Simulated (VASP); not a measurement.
Crystal: PbI2.

```
CELL_PARAMETERS angstrom
4.55500 0.00000 0.00000
-2.27750 3.94475 0.00000
0.00000 0.00000 6.97700
ATOMIC_POSITIONS crystal
Pb 0.00000 0.00000 0.00000
I 0.66667 0.33333 0.73500
I 0.33333 0.66667 0.26500
```

Base run:

- Program: VASP 6.6.1
- Functional: PBEsol
- Potentials or basis: VASP PAW PBE potentials, release 64 (Pb_d, I)
- Cutoff: 520 eV
- k mesh: 8 × 8 × 4
- Occupations: gaussian, width 0.02 eV
- Spin: no spin polarisation

Its results: band gap on the k mesh 2.12 eV, direct.

**Question.** After a change of settings the same cell gave: band gap on the k mesh 2.61 eV, direct. Which change was it?
A. functional from PBEsol to PBE
B. functional from PBEsol to r2SCAN
C. functional from PBEsol to LDA; potentials or basis from VASP PAW PBE potentials, release 64 (Pb_d, I) to VASP PAW LDA potentials, release 64 (Pb_d, I)

**Answer.** B.

r2SCAN gives the wider gap, since meta-GGAs in the generalised Kohn-Sham scheme recover part of the derivative discontinuity.

Caveats: spin-orbit coupling is left out, which as a rule narrows the gap of such compounds by several tenths of an eV.

Wall time of the runs with 3 atoms in the input: LDA band structure, 5.6 min; PBE band structure, 5.8 min; PBEsol band structure, 6.4 min; r2SCAN band structure, 17 min. They ran on one MPI rank of Intel Xeon Platinum 8488C (Sapphire Rapids). Launch command: `mpirun -np 1 vasp_std > vasp.out`. This isn't a like-for-like benchmark. The hosts were shared with other jobs.
